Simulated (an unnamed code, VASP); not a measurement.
## HgSe: VASP beside the unnamed code

```
Hg Se
1.0
     0.00000    3.03900    3.03900
     3.03900    0.00000    3.03900
     3.03900    3.03900    0.00000
Hg Se
1 1
Cartesian
  0.0000 0.0000 0.0000
  4.5585 4.5585 4.5585
```

Alike in both runs: task relaxation of cell and atoms; functional PBEsol; k mesh 8 × 8 × 8; occupations fermi-dirac, width 0.05 eV; no spin polarisation.

|  | VASP | unnamed code |
| --- | --- | --- |
| version | VASP 6.6.1 | unnamed code |
| potentials or method | VASP PAW PBE potentials, release 64 (Hg, Se) | unnamed-code PAW |
| plane-wave cutoff (eV) | 600 | 420 |
| valence electrons in the cell | 18 | 36 |

```tsv
	VASP	unnamed code	unnamed code less VASP
gap on the k mesh at the Fermi level, each at its own relaxed structure (eV)	none	none	-
relaxed volume (Å³/atom)	29.02	28.86	-0.164
relaxed cell length with the largest relative difference (Å)	4.346	4.338	-0.0082
energy change over the relaxation (meV/atom)	-5	-4	+1.9
```

A gap of «none» marks a metal or a gap that the smearing closes. The two sets of potentials don't hold the same shells in valence.

Caveats: the PAW data sets were made with another functional, which shifts forces and pressure a little (VASP); the plane-wave basis is chosen anew once the cell has moved, so the energies of steps on either side of that aren't comparable (unnamed code); the PAW data sets come from PBE, with cores solved anew for the run's functional, which leaves a small shift of forces and pressure (unnamed code). The runs have no spin-orbit coupling, so splittings on Hg are missing. Zero-point motion and thermal expansion aren't in these numbers.

Time and hardware:

|  | VASP | unnamed code |
| --- | --- | --- |
| wall time | not given | 26 s |
| run on | 1 core | 2 threads |
| processor | Intel Xeon Platinum 8259CL (Skylake/Cascade Lake) | Intel Xeon at 2.5 GHz (Skylake/Cascade Lake) |
| launch command | `mpirun -np 1 vasp_std > vasp.out` | `dft run input.yaml --threads 2 --pin off --max-ram 5632MiB --backend cpu --events-out ev --progress --plain --runs-dir out` |

Each run was timed once on a host shared with other jobs, which can slow it. The unnamed code's time covers its whole relaxation, of 4 steps. The unnamed code was a development build. These times show the scale of the cost.
